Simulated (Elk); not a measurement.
**InP: equation of state with PBE**

**Experimental background.**

A printed reference work, data compilation reports, for a bulk crystal of InP: bulk modulus 71 GPa.

Crystal: InP.

```
In P
1.0
     0.00000    2.93050    2.93050
     2.93050    0.00000    2.93050
     2.93050    2.93050    0.00000
In P
1 1
Direct
  0.00000 0.00000 0.00000
  0.75000 0.75000 0.75000
```

- Program: Elk 11.2.3 (patched build)
- Task: equation of state
- Functional: PBE
- Potentials or basis: APW+lo converged
- rgkmax: 10
- k mesh: 8 × 8 × 8
- Occupations: fermi-dirac, width 0.05 eV
- Spin: no spin polarisation

```json
{
  "Equilibrium volume": "26.46 Å³/atom",
  "Bulk modulus": "60 GPa",
  "Pressure derivative of the bulk modulus": "4.6"
}
```

Energy against volume, from the lowest point:
| volume (Å³/atom) | energy (meV/atom) |
| --- | --- |
| 23.657 | 67.89 |
| 24.160 | 43.84 |
| 24.663 | 25.61 |
| 25.167 | 12.62 |
| 25.670 | 4.34 |
| 26.173 | 0.28 |
| 26.677 | 0.00 |

All runs of the series together: 6.7 min on 4 threads of Intel(R) Xeon(R) Platinum 8488C (Sapphire Rapids) (shared host).

Measured bulk modulus of InP: 71 GPa (a printed reference work, data compilation). This calculation gives 60 GPa (-16.0 %). The fit is for a static lattice scaled at fixed shape and fixed fractional positions.

PBE usually gives volumes a little too large and moduli too small.
